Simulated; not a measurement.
**Which start gave this state of CoF$_{2}$?**

CoF$_{2}$ is taken as an experimental structure (space group P4_2/mnm), 6 atoms in the cell. Source: COD entry 2103614, which need not be the ambient phase.

```yaml
crystal:
  lattice:
    - [4.69560, 0.00000, 0.00000]
    - [0.00000, 4.69560, 0.00000]
    - [0.00000, 0.00000, 3.17930]
  atoms:
    - { symbol: Co, position: [0.00000, 0.00000, 0.00000] }
    - { symbol: Co, position: [0.50000, 0.50000, 0.50000] }
    - { symbol: F, position: [0.30341, 0.30341, 0.00000] }
    - { symbol: F, position: [0.19659, 0.80341, 0.50000] }
    - { symbol: F, position: [0.69659, 0.69659, 0.00000] }
    - { symbol: F, position: [0.80341, 0.19659, 0.50000] }
```

Numbers behind element symbols give the atom's place in this list.

The calculation used DFT, r2SCAN, PAW, plane waves, scalar-relativistic.

```yaml
plane_wave_cutoff: 500 eV
k_point_mesh: 4×4×6 (Γ-centred)
occupations: Fermi–Dirac smearing, 0.1 eV
```

The total moment includes the space between the atomic spheres.

A semilocal functional without U tends to delocalise d and f electrons, and can give a metal where the real compound is an insulator. Gaps of semilocal functionals run low against measured ones.

In a plain SCF nothing is tried after convergence. The default search lets the program follow hints of a lower state (another filling of open shells, a soft direction), where it sees any. With a search on, the program may also reshape the start on open shells.

One run gave this history:

```tsv
iteration	Harris–Foulkes energy + 13536 (eV)	largest residual (eV)	M (μB)	absolute moment (μB)
1	0.9756	2.92e+02	0.75	0.76
2	33.2799	5.63e+01	4.41	4.84
3	29.0194	1.94e+02	0.09	0.37
4	35.7680	1.64e+00	2.39	3.43
5	34.8622	1.21e+00	2.03	3.73
6	33.9755	6.52e-01	2.00	3.59
8	33.8112	4.78e-01	2.00	4.25
11	33.2911	2.40e-02	1.83	4.26
14	33.2488	1.97e-02	1.88	4.17
18	33.2768	1.69e-01	2.00	4.00
21	33.2522	7.99e-03	1.97	4.06
24	33.2464	3.41e-03	1.92	4.13
27	33.2503	4.84e-03	1.96	4.08
31	33.2543	2.72e-02	1.98	4.04
34	33.2725	9.89e-02	2.00	3.99
37	33.2541	2.38e-02	1.98	4.04
41	32.2895	1.89e-05	0.00	5.79
44	32.2895	3.44e-09	0.00	5.79
```

It ended antiferromagnetic, site moments Co1 -2.59, Co2 2.59 μB, total 0.00 μB per cell, a gap of 1.08 eV on the k-mesh.

Task: These set-ups ended in different states. Which one gave the run above?
A. a moment on one site alone, plain SCF [Co2 3.00 μB]
B. parallel moments, plain SCF [Co1 3.00, Co2 3.00 μB]
C. opposed moments +-, default search for lower states [Co1 3.00, Co2 -3.00 μB]
D. usual moments times 0.5, signs +-, plain SCF [Co1 1.50, Co2 -1.50 μB]

Result: A. The others ended as follows, with energies against this run: “parallel moments, plain SCF” ferromagnetic, -42.2 meV/atom; “usual moments times 0.5, signs +-, plain SCF” antiferromagnetic, -9.9 meV/atom; “opposed moments +-, default search for lower states” antiferromagnetic, -48.0 meV/atom.

Run times: 4 timed runs behind this (inputs of 6 atoms) took 25 s to 1.7 min of wall time each, on 2 threads (processor not recorded). The program was a development build.
